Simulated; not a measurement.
## AgO

Method: PBEsol, scalar-relativistic; no spin polarisation; PAW, 420 eV, Γ-centred 10×10×6 mesh, 0.05 eV Gaussian smearing; PAW files: the program's generated set soft_2.

```
Ag O
1.0
     2.27070   -2.26710    0.30483
     2.27070    2.26710    0.30483
    -0.73635    0.00000    5.44441
Ag O
2 2
Direct
  0.00000 0.50000 0.00000
  0.50000 0.00000 0.50000
  0.99976 0.00024 0.25000
  0.00024 0.99976 0.75000
```

The chain of runs began from a cell as deposited in COD, expanded in volume. The relaxation changed the space group from C2/c to Cccm (read at 0.02 Å), so the results may not describe the measured structure. At a tolerance of 0.15 Å the relaxed cell reads as P4_2/mmc.

The cell is relaxed to zero pressure at this level.

The cell has space group Cccm (read at 0.01 Å). In it the stress is -0.04, 0.02, 0.00, 0.00, 0.00, 0.00 GPa and the largest force component 0.001 eV/Å. Each change below starts from this cell, without further relaxation. Stress is in GPa, positive in compression, in the order xx, yy, zz, yz, xz, xy; energies are counted from the cell above and are free energies with the smearing's entropy, which match forces and stress in a metal.

Problem. What happens when atom 1 (Ag) is moved by 0.05 Å along y?

Solution. The energy changes by 11.5 meV per cell, and the force on it along the shift is -0.458 eV/Å (−F/u = 9.17 eV/Å²). Stress: 0.06, 0.02, 0.15, 0.01, 0.00, 0.07.
```
atom  Fx (eV/Å)      Fy      Fz
 Ag1     -0.297  -0.458  -0.041
 Ag2      0.000   0.046   0.000
  O3      0.146   0.207   0.039
  O4      0.151   0.205   0.002
```
In a harmonic crystal the energy would rise by −½F·u = ½ × 9.17 × 0.05² eV = 11.5 meV, which matches.

Problem. What stress follows from an engineering strain of -2 % in yy, atoms carried along?

Solution. 2.34, 2.39, 2.53, 0.00, -0.02, 0.00 GPa; the energy changes by 8.5 meV per cell.
The change of the stress over the strain gives a clamped-atom stiffness of about 118 GPa for this component, a secant value that lies under the elastic constant in tension and over it in compression, by several per cent for each per cent of strain.
In a harmonic crystal the energy would rise by V(½Cε² − σ₀ε), with σ₀ the stress of the unstrained cell, = 8.6 meV, which matches.

Cost: 3 timed runs behind this (PBEsol single point; inputs of 4 atoms) took 6.3 to 30 s of wall time each, on 4 threads (processor not recorded). The program was a development build.
